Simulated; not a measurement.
**ReB2: properties at the relaxed cell**

One table from this session's results is given with a row withheld; the runs are named, their logs left out.

Computed with an electronic-structure code (DFT r2SCAN, scalar-relativistic, plane waves, PAW, unless a step's input says otherwise).

1 further run of the same task is left out (set aside as unsound or not needed).

## The structure to begin with

Symmetry: P6_3/mmc, No. 194, hexagonal system. The conventional cell has a = 2.902 Å, b = 2.902 Å, c = 7.464 Å, α = 90.00°, β = 90.00°, γ = 120.00°. Re (site symmetry -6m2) has 8 B at 2.22 to 2.25 Å as nearest neighbours. B (site symmetry 3m) is surrounded by 3 B at 1.82 Å and 4 Re at 2.22 to 2.25 Å.

As a file:

```cif
data_structure
_symmetry_space_group_name_H-M 'P 1'
_symmetry_Int_Tables_number 1
_cell_length_a 2.9019
_cell_length_b 2.9019
_cell_length_c 7.4642
_cell_angle_alpha 90.000
_cell_angle_beta 90.000
_cell_angle_gamma 120.000
_cell_volume 54.43
loop_
_atom_site_label
_atom_site_type_symbol
_atom_site_fract_x
_atom_site_fract_y
_atom_site_fract_z
_atom_site_occupancy
Re1 Re 0.33333 0.66667 0.25000 1
Re2 Re 0.66667 0.33333 0.75000 1
B1 B 0.33333 0.66667 0.54791 1
B2 B 0.66667 0.33333 0.04791 1
B3 B 0.33333 0.66667 0.95209 1
B4 B 0.66667 0.33333 0.45209 1
```

It is the result of an earlier relaxation at this level (volume 9.07 Å³/atom; gap on the mesh: none (metal)).

The first run:

Contents of input.yaml:

```yaml
crystal:
  lattice:
    - [2.8725622782, 0.0, 0.0]
    - [-1.4362811391, 2.4877119069, 0.0]
    - [0.0, 0.0, 7.3888366138]
  atoms:
    - { symbol: Re, position: [0.3333333333, 0.6666666667, 0.25] }
    - { symbol: Re, position: [0.6666666667, 0.3333333333, 0.75] }
    - { symbol: B, position: [0.3333333333, 0.6666666667, 0.5479076442] }
    - { symbol: B, position: [0.6666666667, 0.3333333333, 0.0479076442] }
    - { symbol: B, position: [0.3333333333, 0.6666666667, 0.9520923558] }
    - { symbol: B, position: [0.6666666667, 0.3333333333, 0.4520923558] }
basis:
  ecutwfc: 500
kpoints:
  mp_grid: { grid: [12, 12, 6] }
hamiltonian:
  xc: r2scan
scf:
  occupations: { method: gaussian, width: 0.1 }
output:
  forces: true
  stress: true
  eigenvalues: true
relax:
  adjacent_minimum: "off"
  f_tol: 0.01
  max_steps: 30
  cell: { stress_tol: 0.1, fix: [volume] }
```

Launch:

```sh
$ dft run input.yaml --threads 2 --pin off --max-ram 5120MiB --backend cpu --events-out ev --progress --plain --runs-dir out
```

Among the steps run: Volume × 0.97; Volume × 1.03; The cell scaled to 0.94 of its volume; Point at V/V0 = 1.06; Point at V/V0 = 0.91; Volume × 1.10; Point at V/V0 = 0.88.

One table of the session follows, with a row left open; its other results are not shown here.

It belongs to the step «Fit of the equation of state». 

```
volume (Å³/atom)  energy above the lowest point (meV/atom)  pressure (GPa)
           7.984                                     175.2           57.47
           8.256                                      93.2           39.61
           8.528                                      39.2           24.32
           8.800                                         ?               ?
           9.072                                       0.0           -0.02
           9.345                                       8.4           -9.64
           9.617                                      32.0          -17.89
           9.980                                      83.4          -27.06
```

Q: Estimate the row for volume (Å³/atom) = 8.800 from the others.

Worked estimate for «energy above the lowest point (meV/atom)». A straight line through the neighbours (8.528, 39.2) and (9.072, 0.0) gives 39.2 + (0.0 − 39.2) × (8.800 − 8.528) / (9.072 − 8.528) = 19.6; a parabola fitted to 4 rows on both sides gives 9.2.

**Answer.** energy above the lowest point (meV/atom): 9.3; pressure (GPa): 11.22. In «energy above the lowest point (meV/atom)» the line misses by +10.3 and the parabola by -0.1.

Run times: 3 of the runs behind this (r2SCAN fixed-volume relaxation; inputs of 6 atoms) needed 27 to 31 s of wall time each, on 2 threads of Arm Neoverse V1. The hosts were shared, and the program was a development build.
